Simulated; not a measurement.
**Point defect: C on a N site in GaN**

These are results of an electronic-structure code, DFT PBE, scalar-relativistic, plane waves, PAW, not measurements. Settings: 420 eV cutoff, 3×3×3 k-mesh, Gaussian smearing of 0.01 eV, collinear spin in charge 0 alone.

Host crystal, relaxed:

```cif
data_structure
_symmetry_space_group_name_H-M 'P 1'
_symmetry_Int_Tables_number 1
_cell_length_a 3.2163
_cell_length_b 3.2163
_cell_length_c 3.2163
_cell_angle_alpha 60.000
_cell_angle_beta 60.000
_cell_angle_gamma 60.000
_cell_volume 23.53
loop_
_atom_site_label
_atom_site_type_symbol
_atom_site_fract_x
_atom_site_fract_y
_atom_site_fract_z
_atom_site_occupancy
Ga1 Ga 0.00000 0.00000 0.00000 1
N1 N 0.75000 0.75000 0.75000 1
```

Supercell of 8 atoms, rows in host cell vectors: 1 -1 1; -1 -1 1; 1 -1 -1. Atoms relax at the host's cell, keeping the symmetry that the supercell leaves at the site. The cell is small, so energies carry finite-size errors of tenths of an eV. The host's Kohn–Sham gap is 1.54 eV. Atoms are taken from and returned to the elements' standard states. Charged cells are corrected for image charges with the computed static dielectric tensor (mean 11.0) and aligned with the host's potential at far atoms (alignment terms reach 0.80 eV; the program doubts the alignment in some charges, where it is up to 0.80 eV). No band-filling term is added, and the Fermi level counts from the host's valence band top.

Defect: C on a N site set at (0.750, 0.750, 0.750) of the host cell. Before relaxation its nearest neighbours are 4 Ga at 1.97 Å.

```tsv
charge	E_f at the valence band top (eV)	over the neutral state (eV)	moment (μB)	largest move (Å)	atoms near the site
+1	3.01	-0.28	0.00	0.03	4 Ga at 2.00 Å
0	3.29	0.00	0.11	0.00	4 Ga at 1.97 Å
-1	3.66	0.37	0.00	0.03	4 Ga at 1.94 Å
```

Among the charges computed the stable one is +1 at the valence band top, changing to 0 at 0.28 eV, changing to -1 at 0.37 eV. In charge +1, 0 the cell has partly filled bands: a level of the defect may be part filled, the carrier may sit in the host's bands, or levels may cross between the k points, so transitions that involve it are doubtful. Without the alignment that the program doubts, the level (+1/0) would lie at -0.51 eV, outside the gap, so these runs don't decide whether the defect changes charge there. Fractional moments come from partly filled bands of the small cell.

Timing: 7 of the runs behind this (inputs of 2 to 8 atoms) took 1 to 28 s of wall time each (median 2.5 s), on 1 to 4 threads of Arm Neoverse V1 or Arm Neoverse V2 (where recorded). For example: PBE single point, 1 s on 4 threads; PBE relaxation (3 runs), 2 to 2.8 s each on 4 threads. Each time covers all that its run computed. Some machines were shared, so the times are rough. The program was a development build.
